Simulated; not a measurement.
Write a Python script for the DFT code, driven from Python that makes a single point of Eu₂H₆Ru, space group Fm-3m. Level of theory: PBE, PAW, the default cutoff (420 eV here), 5×5×5 k-points, Fermi-Dirac smearing of 0.05 eV, collinear spin.

```cif
data_structure
_symmetry_space_group_name_H-M 'P 1'
_symmetry_Int_Tables_number 1
_cell_length_a 5.2887
_cell_length_b 5.2887
_cell_length_c 5.2887
_cell_angle_alpha 60.000
_cell_angle_beta 60.000
_cell_angle_gamma 60.000
_cell_volume 104.60
loop_
_atom_site_label
_atom_site_type_symbol
_atom_site_fract_x
_atom_site_fract_y
_atom_site_fract_z
_atom_site_occupancy
Eu1 Eu 0.75000 0.75000 0.75000 1
Eu2 Eu 0.25000 0.25000 0.25000 1
H1 H 0.76974 0.76974 0.23026 1
H2 H 0.23026 0.76974 0.23026 1
H3 H 0.76974 0.23026 0.23026 1
H4 H 0.23026 0.23026 0.76974 1
H5 H 0.76974 0.23026 0.76974 1
H6 H 0.23026 0.76974 0.76974 1
Ru1 Ru 0.00000 0.00000 0.00000 1
```

Script `eu2h6ru.py`:
```python
# -*- coding: utf-8 -*-
"""Ground state of Eu2H6Ru at the given structure."""

import sys
import warnings

import dft as az


def main():
    warnings.simplefilter("ignore", az.DeckWarning)

    crystal = (
        az.Lattice.fcc(7.479341)
        .space_group(225)
        .atom("Eu", [0.25, 0.25, 0.75])
        .atom("H", [0.0, 0.0, 0.769743])
        .atom("Ru", [0.0, 0.0, 0.0])
        .primitive()
        .moments(Eu=9.1)
    )

    # functional, basis and sampling
    job = (
        crystal.calculation()
        .functional("pbe")
        .kpoints(density=3.4)
        .occupations("Fermi-Dirac", width=50 * az.meV)
        .spin("collinear")
    )
    try:
        done = job.run(threads=1, pin="off")
    except az.NonConvergedError as error:
        sys.exit(f"no convergence: {error}")
    except az.RefusalError as error:
        sys.exit(f"input refused: {error}")
    rep = done.report

    for key in ("converged", "n_iterations", "n_electrons", "n_kpoints", "n_pw", "n_symmetry_ops", "free_energy_ev", "fermi_energy_ev"):
        print(f"{key:18s} {rep[key]}")

    print(f"net moment {rep['magnetization_mub']:.3f} muB, absolute {rep['absolute_magnetization_mub']:.3f} muB")
    for index, (site, m) in enumerate(zip(done.lattice.sites, rep["site_moments_mub"])):
        print(f"  {index:2d} {site.symbol:2s} {m:7.3f}")

    print(job.to_yaml())


if __name__ == "__main__":
    main()
```

Output of `python eu2h6ru.py`:
```text
converged          True
n_iterations       14
n_electrons        56.0
n_kpoints          10
n_pw               2085
n_symmetry_ops     48
free_energy_ev     -23512.079667903603
fermi_energy_ev    11.178092438897066
net moment 13.988 muB, absolute 14.177 muB
   0 Eu   6.685
   1 Eu   6.685
   2 H   -0.010
   3 H   -0.010
   4 H   -0.010
   5 H   -0.010
   6 H   -0.010
   7 H   -0.010
   8 Ru   0.008
crystal:
  lattice:
    bravais: fcc
    a: 7.479341
  space_group: 225
  atoms:
    - { symbol: Eu, position: [0.25, 0.25, 0.75] }
    - { symbol: H, position: [0.0, 0.0, 0.769743] }
    - { symbol: Ru, position: [0.0, 0.0, 0.0] }
  reduce_to_primitive: true
kpoints:
  mp_grid:
    kspacing: 0.29411764705882354
hamiltonian:
  xc: pbe
magnetization:
  spin_polarized: true
  per_species:
    Eu: 9.1
scf:
  occupations:
    method: fermi_dirac
    width: 0.05
```

Caveats:
- Absolute energies stand on the zero of these potentials, so only differences at equal settings mean something. A total without «per atom» is that of the cell as typed.
- Open f shells: without a Hubbard U, without spin-orbit coupling; the state reached hangs on the start and needn't be the lowest.
- The zero of the levels is a convention of the potentials, so an absolute Fermi energy is no work function.
- This cell is a computed structure, which may not be the phase found in nature.
- Cost: roughly 15 core-seconds.

(A comment or docstring line of the script was reworded after the run, the code is as it ran; lines on the test bed's own set-up are left out of the output.)
